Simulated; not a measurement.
**AlCr2: computed properties**

The calculation used an electronic-structure code, DFT PBE, scalar-relativistic, plane waves, PAW.

Cutoff 420 eV; k points 20×20×20 on the computed 3-atom cell (Γ-centred); Gaussian smearing, width 0.10 eV; no spin polarisation.

The structure is relaxed at this level of theory with its symmetry kept. Whether it is the stable form of this composition wasn't checked.

```cif
data_structure
_symmetry_space_group_name_H-M 'I4/mmm'
_symmetry_Int_Tables_number 139
_cell_length_a 2.9552
_cell_length_b 2.9552
_cell_length_c 8.6506
_cell_angle_alpha 90.000
_cell_angle_beta 90.000
_cell_angle_gamma 90.000
_cell_volume 75.55
loop_
_atom_site_label
_atom_site_type_symbol
_atom_site_symmetry_multiplicity
_atom_site_Wyckoff_symbol
_atom_site_fract_x
_atom_site_fract_y
_atom_site_fract_z
_atom_site_occupancy
Al1 Al 2 a 0.00000 0.00000 0.00000 1
Cr1 Cr 4 e 0.00000 0.00000 0.31550 1
```

| Item | Value |
| --- | --- |
| Space group | I4/mmm (No. 139) |
| Volume per atom | 12.59 Å³ |
| Formation energy from the elements' standard states (uncorrected) | -0.114 eV/atom |
| Kohn–Sham band gap | none (metal) |
| Density of states at the Fermi level | 3.45 states/eV per cell |
| Löwdin character within 0.5 eV of the Fermi level | Cr 3d 93 % |
| Bulk modulus | 184 GPa |
| Its pressure derivative | 4.2 |
| Bader charges (e) | Al (1 in the cell) 0.72, Cr (2 in the cell) -0.36 |

Spin polarisation was left out, and a magnetic state may lie lower.

A ferromagnetic start lost its moments in a first run, so spin was left out; other magnetic orders weren't tried.

Time and hardware: 11 of the runs behind this took 1.9 s to 2.1 min of wall time each (median 76 s), on one thread of Arm Neoverse V2 (where recorded). Among them: PBE fixed-volume relaxation (7 runs), 72 to 83 s each; PBE single point, 1.8 min; PBE cell relaxation, 2.1 min. This isn't a like-for-like benchmark. Some hosts were shared, so the times are rough. The program was a development build.
